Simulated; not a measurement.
Input of a run:

The input input.yaml:

```yaml
crystal:
  lattice:
    - [1.654122, -2.341613, 0.0]
    - [1.654122, 2.341613, 0.0]
    - [0.0, 0.0, 4.162423]
  atoms:
    - { symbol: Ta, position: [0.5, 0.5, 0.5] }
    - { symbol: Ru, position: [0.0, 0.0, 0.0] }
kpoints:
  mp_grid: { grid: [10, 10, 7] }
  band_path:
    path:
      - [0.0, 0.0, 0.0]
      - [0.374751232, 0.374751232, 0.0]
      - [0.0, 0.5, 0.0]
      - [0.0, 0.5, 0.5]
      - [0.374751232, 0.374751232, 0.5]
      - [0.0, 0.0, 0.5]
      - [0.0, 0.0, 0.0]
      - [-0.5, 0.5, 0.0]
    npoints: 10
scf:
  occupations: { method: fermi_dirac, width: 0.05 }
hamiltonian:
  xc: pbesol
  pseudopotentials: { kind: all_electron, lapw: { basis_error: 0.001 } }
output:
  forces: true
  stress: true
  eigenvalues: true
```

Potentials or basis: all-electron LAPW, scalar-relativistic.

Run with:

```bash
$ dft run input.yaml --threads 1 --pin off --max-ram 3072MiB --backend cpu --events-out ev --progress --plain --runs-dir out
```

(1) What does it give for the pressure?

(2) What does it give for the band gap along the path?

Answers

(1) -8.7 GPa.

(2) none (metal or under the smearing width).

Caveat: spin-orbit coupling is left out, which moves the levels of the heavy elements.

Timing: a run of the PBEsol band structure behind this (2 atoms in its input) took 83 s (wall time) on one thread of Intel Xeon Platinum 8259CL (Skylake/Cascade Lake), with a peak memory of 0.7 GiB. The host was shared, and the program was a development build.
